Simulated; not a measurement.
Cr$_{3}$Ga: reading a single point

```
Cr Ga
1.0
     4.67720    0.00000    0.00000
     0.00000    4.67720    0.00000
     0.00000    0.00000    4.67720
Cr Ga
6 2
Direct
  0.25000 0.00000 0.50000
  0.50000 0.75000 0.00000
  0.75000 0.00000 0.50000
  0.50000 0.25000 0.00000
  0.00000 0.50000 0.75000
  0.00000 0.50000 0.25000
  0.00000 0.00000 0.00000
  0.50000 0.50000 0.50000
```

Level: PBE, no spin polarisation; 420 eV; 6×6×6 Γ-centred mesh; gaussian occupations (width 0.0225 eV); the program, fixed geometry.

Task: Describe some of the short contacts.

Result: Cr–Cr at 2.34 Å: least valence density 0.48 e/Å³ and ELF 0.28 there. Cr–Ga at 2.61 Å: least valence density 0.28 e/Å³ and ELF 0.24 there. Both are smooth PAW fields, read partly inside the augmentation spheres.

Task: Is it stable against the elements?

Result: -0.01 eV an atom against the elements' usual phases (free molecules for gases, crystals otherwise, with no correction for O₂ or N₂), too near zero to call. Relaxing would lower it.

Task: What happens at the Fermi level?

Result: It is a metal, with about 6.3 states/eV a cell as the mean within 0.25 eV of the Fermi level, mostly Cr d (94 %).

Task: Which element gives electrons and which takes them?

Result: Bader charges in e: Cr +0.17, Ga -0.52. In the mean Cr gives up most and Ga takes most.

Task: Is the cell too large or too small?

Result: The pressure is -10.5 GPa (compression positive), so with the atoms held at these fractions the cell would first shrink.

Origin: a database entry at a rescaled volume. Caveats: no spin polarisation, so a magnetic state may lie lower; atoms or cell far from equilibrium.

Run time: the run behind this (8 atoms in its input) needed 58 s of wall time on one thread (processor not recorded). The program was a development build.
